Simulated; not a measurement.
The system is FeSb.

```
CELL_PARAMETERS angstrom
4.06000 0.00000 0.00000
-2.03000 3.51606 0.00000
0.00000 0.00000 5.13000
ATOMIC_POSITIONS crystal
Sb 0.66667 0.33333 0.75000
Sb 0.33333 0.66667 0.25000
Fe 0.00000 0.00000 0.50000
Fe 0.00000 0.00000 0.00000
```

| Item | Value |
| --- | --- |
| Program | unnamed code |
| Task | relaxation of cell and atoms |
| Functional | revPBE |
| Dispersion | D3(BJ) |
| Potentials or basis | built-in PAW |
| Cutoff | 420 eV (not typed: the program's choice for these potentials) |
| k mesh | 8 × 8 × 5 |
| Occupations | fermi-dirac, width 0.05 eV |
| Spin | collinear spin, ferromagnetic start |
| Starting moments | [0.0, 0.0, 3.0, 3.0] μB |

At the start: volume 18.31 Å³/atom.

Question: How do energy, volume and symmetry change on relaxing?

Answer: It ends after 7 steps and the volume is 16.60 Å³/atom (-9.3 %); space group P6_3/mmc (No. 194, to 0.05 Å); moment 2.24 μB per cell.

The path:
| step | energy change (eV) | largest force (eV/Å) | volume (Å³) |
| --- | --- | --- | --- |
| 1 | 0.0000 | 0.0000 | 73.23 |
| 2 | -0.2307 | 0.0000 | 64.98 |
| 3 | -0.2425 | 0.0000 | 66.93 |
| 4 | -0.2446 | 0.0000 | 66.39 |
| 5 | -0.2409 | 0.0000 | 66.39 |
| 6 | -0.2409 | 0.0000 | 66.42 |
| 7 | -0.2409 | 0.0000 | 66.42 |

Final structure:
```
Sb Fe
1.0
     3.94322    0.00000    0.00000
    -1.97161    3.41493    0.00000
     0.00000    0.00000    4.93249
Sb Fe
2 2
Direct
  0.66667 0.33333 0.75000
  0.33333 0.66667 0.25000
  0.00000 0.00000 0.50000
  0.00000 0.00000 0.00000
```

Caveat: the plane-wave basis is chosen anew once the cell has moved, so the energies of steps on either side of that aren't comparable; only a ferromagnetic start was run, and an antiferromagnetic order may lie lower in energy; the PAW data sets come from PBE, with cores solved anew for the run's functional, which leaves a small shift of forces and pressure.

Time and hardware: the revPBE+D3(BJ) cell relaxation behind this (4 atoms in its input) took 65 s (wall time) on 2 threads of Intel Xeon Platinum 8259CL (Skylake/Cascade Lake), with a peak memory of 0.53 GiB. Launch command: `dft run input.yaml --threads 2 --pin off --max-ram 5632MiB --backend cpu --events-out ev --progress --plain --runs-dir out`. The host was shared with other jobs. The program was a development build.
